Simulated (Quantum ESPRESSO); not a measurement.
Crystal: AgAu.

```xyz
2
Lattice="2.9352 0.0000 0.0000 -1.4676 2.5419 0.0000 0.0000 0.0000 4.6969" Properties=species:S:1:pos:R:3 pbc="T T T"
Au    1.4676    0.8473    0.0000
Ag    0.0000    0.0000    2.3485
```

The cell comes from a database or a generator and needn't be the stable form of this composition.

| Item | Value |
| --- | --- |
| Program | Quantum ESPRESSO 7.5 |
| Task | relaxation of cell and atoms |
| Functional | PBEsol |
| Dispersion | D3 |
| Potentials or basis | GBRV 1.5 PBEsol |
| Cutoff | 762 eV |
| Density cutoff | 6095 eV |
| k mesh | 10 × 10 × 6 |
| Occupations | fermi-dirac, width 0.05 eV |
| Spin | no spin polarisation |

At the start: pressure -8.1 GPa; volume 17.52 Å³/atom.

How do energy, volume and symmetry change on relaxing?

Over 6 steps the energy falls by 29.2 meV/atom and the volume is 16.43 Å³/atom (-6.2 %); space group P-6m2 (No. 187, to 0.05 Å).

Step by step:
```tsv
step	energy change (eV)	largest force (eV/Å)	pressure (GPa)	volume (Å³)
1	0.0000	0.0000	-8.07	35.04
2	-0.0281	0.0000	-6.03	34.39
3	-0.0556	0.0000	1.17	32.62
4	-0.0571	0.0000	-0.02	32.86
5	-0.0574	0.0000	-0.06	32.87
6	-0.0583	0.0000	-0.06	32.87
```

Final structure:
```yaml
crystal:
  lattice:
    - [2.85451, 0.00000, 0.00000]
    - [-1.42726, 2.47208, 0.00000]
    - [0.00000, 0.00000, 4.65776]
  atoms:
    - { symbol: Au, position: [0.66667, 0.33333, 0.00000] }
    - { symbol: Ag, position: [0.00000, 0.00000, 0.50000] }
```

Caveat: pairwise dispersion overbinds metals, which lowers pressure and volume.

Run time: the PBEsol+D3 cell relaxation behind this (2 atoms in its input) took 1.8 min on 2 MPI ranks of Arm Neoverse V2. The host was shared with other jobs.
